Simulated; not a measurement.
# LuAu

```
Lu Au
1.0
     3.49665    0.00000    0.00000
     0.00000    3.49665    0.00000
     0.00000    0.00000    3.49665
Lu Au
1 1
Cartesian
  1.7483 1.7483 1.7483
  0.0000 0.0000 0.0000
```

Atoms are numbered in the order listed.

The cell is the one relaxed in the Materials Project (mp-11249), not relaxed further here; entries there can be hypothetical.

Spin–orbit coupling is left out, though it moves levels of the heavy atoms by tenths of an eV or more.

Levels of theory: DFT, PBE, all-electron LAPW, scalar-relativistic; DFT, PBE, PAW with the program's default frozen-core files, scalar-relativistic.

For LAPW: a Γ-centred 12×12×12 k mesh, Fermi–Dirac smearing of 0.05 eV, basis error target 0.5 meV/atom, no spin polarisation. PAW takes a cutoff of 420 eV at this cell. The runs share mesh, smearing and spin set-up. Values come from LAPW unless marked.

| Property | Result |
| --- | --- |
| Bader charges (from the PAW run) | Lu1 +1.59, Au2 -1.59 e |
| Pressure at this cell | 3.17 GPa |
| Band gap | none: bands cross the Fermi level, a metal |
| Volume per atom | 21.38 Å³ |

Density of states at the Fermi level (0.2 eV bin): what does the calculation give?

0.95 states/eV per cell.

Löwdin charges (with 0.26 e of the cell spilling out of the atomic basis, so their sizes and signs hang on that basis): what does the calculation give?

Lu1 -0.19, Au2 0.45 e.

Run times: of two timed runs behind this (inputs of 2 atoms), the shorter took 15 s of wall time and the longer 70 s, on one thread (processor not recorded). The program was a development build.
